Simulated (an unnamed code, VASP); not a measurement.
**One calculation of Li, two programs**

The input INCAR:

```
SYSTEM = Li
PREC = Accurate
ENCUT = 520
EDIFF = 1E-8
ISMEAR = -1
SIGMA = 0.08
LREAL = .FALSE.
LASPH = .TRUE.
NELM = 100
ALGO = Normal
ISIF = 2
LWAVE = .FALSE.
LCHARG = .FALSE.
GGA = PE
LEFG = .TRUE.
NBANDS = 8
```

Contents of KPOINTS:

```
regular mesh
0
G
  13 13 13
  0 0 0
```

POSCAR

```
Li
1.0
    0.0000000000      2.1579600000      2.2020000000
    2.1579600000      0.0000000000      2.2020000000
    2.1579600000      2.1579600000      0.0000000000
Li
1
Direct
    0.0000000000      0.0000000000      0.0000000000
```

Input for the unnamed code:

```yaml
crystal:
  lattice:
    - [0.0, 2.15796, 2.202]
    - [2.15796, 0.0, 2.202]
    - [2.15796, 2.15796, 0.0]
  atoms:
    - { symbol: Li, position: [0.0, 0.0, 0.0] }
kpoints:
  mp_grid: { grid: [13, 13, 13] }
scf:
  occupations: { method: fermi_dirac, width: 0.08 }
hamiltonian:
  xc: pbe
  pseudopotentials: { kind: paw }
output:
  forces: true
  stress: true
  eigenvalues: true
  efg: { contact_densities: true }
```

Change from the starting cell: equal xx and yy strain of -2 %, PAW files.

Alike in both runs: task electric field gradients; functional PBE; k mesh 13 × 13 × 13; occupations fermi-dirac, width 0.08 eV; no spin polarisation.

|  | VASP | unnamed code |
| --- | --- | --- |
| version | VASP 6.6.1 | unnamed code |
| potentials or method | VASP PAW PBE potentials, release 64 (Li_sv) | PAW with the unnamed code's default frozen-core files, scalar-relativistic |
| plane-wave cutoff (eV) | 520 | 420 |
| valence electrons in the cell | 3 | 3 |

|  | VASP | unnamed code | unnamed code less VASP |
| --- | --- | --- | --- |
| Vzz of the field gradient on the site that differs most (V/Å²) | 0.0 | 0.0 | -0.01 |

How long it took:

|  | unnamed code | VASP |
| --- | --- | --- |
| wall time | 1.4 s | not given |
| run on | 1 thread | 1 core |
| processor | Intel Xeon Platinum 8488C (Sapphire Rapids) | Intel Xeon Platinum 8259CL (Skylake/Cascade Lake) |
| launch command | `dft run input.yaml --threads 1 --pin off --max-ram 3072MiB --backend cpu --events-out ev --progress --plain --runs-dir out` | `mpirun -np 1 vasp_std > vasp.out` |

Each time is that of a single run on a shared host, so it is rough. A time includes anything else that the run computed. The unnamed code was a development build. These times show the scale of the cost.
